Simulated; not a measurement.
Independent-particle absorption of Li₂MnO₂ (P-3m1, a = 3.203 Å, b = 3.203 Å, c = 5.300 Å, α = 90.00°, β = 90.00°, γ = 120.00°), no local fields or excitons, 0.1 eV broadening. Theory: DFT PBE, scalar-relativistic, plane waves, PAW.

Settings: cutoff 420 eV, Γ-centred mesh 12×12×6 on the computed 5-atom cell, Gaussian smearing of 0.02 eV; collinear spin from starting moments 0 0 4.6 0.15 0.15 μB. The spectrum is summed on a 18×18×9 mesh.

```
CELL_PARAMETERS angstrom
3.20311 0.00000 0.00000
-1.60155 2.77397 0.00000
0.00000 0.00000 5.30011
ATOMIC_POSITIONS crystal
Li 0.66667 0.33333 0.36668
Li 0.33333 0.66667 0.63332
Mn 0.00000 0.00000 0.00000
O 0.33333 0.66667 0.24659
O 0.66667 0.33333 0.75341
```

photon energy (eV), ε2,xx and a bar:
```
      0.0       0.00
      0.4       0.00
      0.8       0.00
      1.2       0.00
      1.6       0.00
      2.0       0.05
      2.4       0.13 #
      2.8       0.17 #
      3.2       0.20 #
      3.6       0.34 ##
      4.0       1.26 ########
      4.4       4.19 ###########################
      4.8       4.64 ##############################
      5.2       3.47 ######################
      5.6       3.84 #########################
      6.0       4.46 #############################
      6.4       4.46 #############################
      6.8       3.87 #########################
      7.2       3.16 ####################
      7.6       2.83 ##################
      8.0       2.98 ###################
      8.4       2.86 ##################
      8.8       2.62 #################
      9.2       2.96 ###################
      9.6       3.14 ####################
     10.0       2.94 ###################
     10.4       2.36 ###############
     10.8       2.34 ###############
     11.2       2.19 ##############
     11.6       2.27 ###############
     12.0       1.98 #############
     12.4       1.68 ###########
     12.8       1.42 #########
     13.2       1.90 ############
     13.6       2.03 #############
     14.0       2.15 ##############
```

The strongest peak lies near 4.6 eV. ε∞ (xx, yy, zz) = 4.2, 4.2, 4.3.

Cost: 1 run of about 7.9 core-minutes, on Intel Xeon Processor @ 2.50GHz (Skylake/Cascade Lake) (shared hosts).